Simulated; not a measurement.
## Ca2AsI: the change of pressure with volume per atom

All results are calculated. Periodic Kohn-Sham DFT of a crystal at fixed atoms; pressure and stress are positive in compression; the energy is the free energy less that of spherical unpolarised free atoms; site moments are those in the method's own spheres, positive along +z.

Cell of the first row (space group R-3m, No. 166):
```
Ca2AsI
1.0
      2.1536     1.2434     7.2783
     -2.1536     1.2434     7.2783
      0.0000    -2.4868     7.2783
Ca As I
2 1 1
Direct
  0.23130 0.23130 0.23130
  0.76870 0.76870 0.76870
  0.50000 0.50000 0.50000
  0.00000 0.00000 0.00000
```

Settings of every row: method all-electron PAW; functional PBEsol; relativity scalar; k mesh 7x7x7; filling fermi-dirac; smearing width 0.03 eV; nucleus gaussian.

Atom start moment: 0 on all atoms.

Limits: no spin-orbit coupling on heavy atoms.

| row | volume per atom (Å³) | pressure (GPa) |
| --- | --- | --- |
| 1 | 29.235 | 0.895 |
| 2 | 29.857 | 0.038 |
| 3 | 30.479 | -0.731 |
| 4 | 30.79 | -1.086 |
| 5 | 31.101 | -1.422 |
| 6 | 31.412 | -1.74 |
| 7 | 31.723 | -2.042 |
| 8 | 32.345 | ? |
| 9 | 32.967 | -3.099 |

Question: what pressure should row 8 give?

Worked fit of pressure. Take u = (V_r/V)^(2/3) − 1 with V_r = 30.945 Å³ an atom, which is twice the finite (Eulerian) strain; such expansions in the strain, on which the Birch-Murnaghan equation of state is built, carry the rest volume and the bulk modulus. The shown rows have u = 0.03862, 0.02415, 0.01017, 0.00335, -0.00335, -0.00994, -0.01642, -0.04132. Least squares give pressure = −1.2555 + 50.138 × u + 138.77 × u² + 124 × u³ GPa; a parabola predicts inner rows, each left out in turn, worse (root mean square 0.0019 against 0.0002 GPa). All shown rows lie on it to the printed digit. The pressure vanishes at u = 0.0235, or V = 29.89 Å³ an atom, and there the bulk modulus at fixed shape and fractions is B = −V dP/dV = (2/3)(1 + u) dP/du = 38.8 GPa. Letting shape and atoms relax would as a rule lower it, by much in layered, chain or molecular crystals. The withheld row has u = -0.02907, so the fit gives −1.2555 + 50.138 × (-0.02907) + 138.77 × (-0.02907)² + 124 × (-0.02907)³ = -2.599 GPa.

The calculation gave -2.599 GPa. The fit meets it to the printed digit.

Cost: 9 timed runs behind this (inputs of 4 atoms) took 27 to 67 s of wall time each (median 35 s), on one thread of Arm Neoverse V1 or Arm Neoverse V2. Launch command: `dft run input.yaml --threads 1 --pin off --max-ram 4096MiB --backend cpu --events-out ev --progress --plain --runs-dir out`. The hosts were shared, and the program was a development build.
